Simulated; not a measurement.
NaTaO3 (Pnma) from a database structure, relaxed with r2SCAN. Space group Pnma (No. 62), orthorhombic; conventional cell a = 5.521 Å, b = 7.772 Å, c = 5.455 Å, 11.70 Å³ an atom. Na is surrounded by 8 O at 2.39–2.72 Å; Ta is surrounded by 6 O at 1.98 Å; O is surrounded by 2 Ta at 1.98 Å and 3 Na at 2.41–2.72 Å; O is surrounded by 2 Ta at 1.98 Å and 2 Na at 2.39–2.57 Å.

```
Na Ta O
1.0
     5.52130    0.00000    0.00000
     0.00000    7.77171    0.00000
     0.00000    0.00000    5.45537
Na Ta O
4 4 12
Direct
  0.97428 0.75000 0.99550
  0.02572 0.25000 0.00450
  0.47428 0.75000 0.50450
  0.52572 0.25000 0.49550
  0.00000 0.50000 0.50000
  0.00000 0.00000 0.50000
  0.50000 0.50000 0.00000
  0.50000 0.00000 0.00000
  0.78726 0.46473 0.21179
  0.21274 0.96473 0.78821
  0.28726 0.46473 0.28821
  0.71274 0.96473 0.71179
  0.78726 0.03527 0.21179
  0.21274 0.53527 0.78821
  0.28726 0.03527 0.28821
  0.71274 0.53527 0.71179
  0.51382 0.75000 0.06889
  0.48618 0.25000 0.93111
  0.01382 0.75000 0.43111
  0.98618 0.25000 0.56889
```

3 runs of a PAW code on this cell differ in the functional (and in the settings that go with it). Levels are in eV from each run's valence top; v1 is the last filled band, c1 the first empty one.

Run A, mean stress 0.0 GPa (compression positive):
```
point     v5     v3     v1    c1    c2    c3
    Γ  -0.42  -0.13   0.00  3.23  3.24  3.32
    X  -0.46  -0.43  -0.37  4.55  4.55  4.69
    S  -0.51  -0.40  -0.40  5.24  5.24  5.24
    Y  -0.42  -0.37  -0.06  3.34  3.34  4.53
```

Run B, mean stress -0.7 GPa (compression positive):
```
point     v5     v3     v1    c1    c2    c3
    Γ  -0.41  -0.14   0.00  4.96  4.98  5.07
    X  -0.48  -0.46  -0.38  6.40  6.40  6.55
    S  -0.53  -0.42  -0.42  7.13  7.13  7.13
    Y  -0.44  -0.39  -0.07  5.09  5.09  6.36
```

Run C, mean stress -0.7 GPa (compression positive):
```
point     v5     v3     v1    c1    c2    c3
    Γ  -0.43  -0.14   0.00  4.20  4.23  4.31
    X  -0.48  -0.46  -0.38  5.62  5.62  5.77
    S  -0.53  -0.42  -0.42  6.36  6.36  6.36
    Y  -0.45  -0.39  -0.07  4.33  4.33  5.59
```

Question: Match the runs to r2SCAN, HSE06, PBE0.

Answer: A is r2SCAN, B is PBE0, C is HSE06. In order of the gap: r2SCAN 3.23, HSE06 4.20, PBE0 4.96 eV. The stress vanishes for r2SCAN, which relaxed the cell.

Calculated for a static, non-magnetic cell.

Spin-orbit coupling is left out, which matters wherever the heavy atoms make up the band edges.

The stress of a hybrid is loosely converged in these runs.

The meshes of the hybrids are coarse, so their gaps aren't converged to the digits shown.

Wall times with 20 atoms in the input: r2SCAN relaxation, 20 s; PBE band structure, 39 s; r2SCAN single point, 67 s; PBE relaxation, 96 s; PBE0 single point, 2.8 min; HSE06 single point, 4.4 min. They ran on one NVIDIA H100 GPU, with 2 threads of AMD EPYC 7R13 (Zen 3). Each time covers all that its run computed. The hosts were shared with other jobs. The program was a development build.
